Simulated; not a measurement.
TaNO: ¹⁸¹Ta nuclear quadrupole resonance

Cell: an entry of the Crystallography Open Database (COD), its atoms then relaxed with PBE in this cell.

Space group P2_1/c (No. 14); a = 4.9900, b = 5.0500, c = 5.2000 Å, β = 99.80°.

| site | Wyckoff | site symmetry | x | y | z |
| --- | --- | --- | --- | --- | --- |
| Ta | 4e | 1 | 0.2938 | 0.0457 | 0.2159 |
| N | 4e | 1 | 0.4429 | 0.7559 | 0.4798 |
| O | 4e | 1 | 0.0621 | 0.3258 | 0.3467 |

One atom of each set is listed.

All values are calculated (DFT, PBE, plane waves and PAW (field gradients read without the response of the frozen cores, which leaves them typically 4 to 6 % off), scalar-relativistic, 420 eV cutoff, Γ-centred 4×4×4 k-points, Fermi–Dirac smearing 0.02 eV), not measured.

¹⁸¹Ta: I = 7/2, Q = 3170 mb (year-2017 value). Static lattice, zero field.

Task: Predict the zero-field ¹⁸¹Ta lines of each site.

Result: For I = 7/2 and η = 0 the lines are |C_Q|/14 times 1, 2 and 3; η shifts the lowest up most. At large η the states mix, and weaker lines appear at sums of the main ones; lines under 5 % of the strongest are left out.

| site | atoms | V_zz (10²¹ V/m²) | C_Q (MHz) | η | line frequencies (MHz) |
| --- | --- | --- | --- | --- | --- |
| Ta | 4 | -12.07 | -925 | 0.77 | 120.3, 146.3, 185.7, 266.5 |

Without spin–orbit coupling the gradients at and beside Ta can be off by some per cent, at some sites by more.

The run behind this (12 atoms in its input) needed 40 s (wall time) on one thread of Intel Xeon Platinum 8488C (Sapphire Rapids), with a peak memory of 0.56 GiB. The command was `dft run input.yaml --threads 1 --pin off --max-ram 3072MiB --backend cpu --events-out ev --progress --plain --runs-dir out`. The host was shared, and the program was a development build.
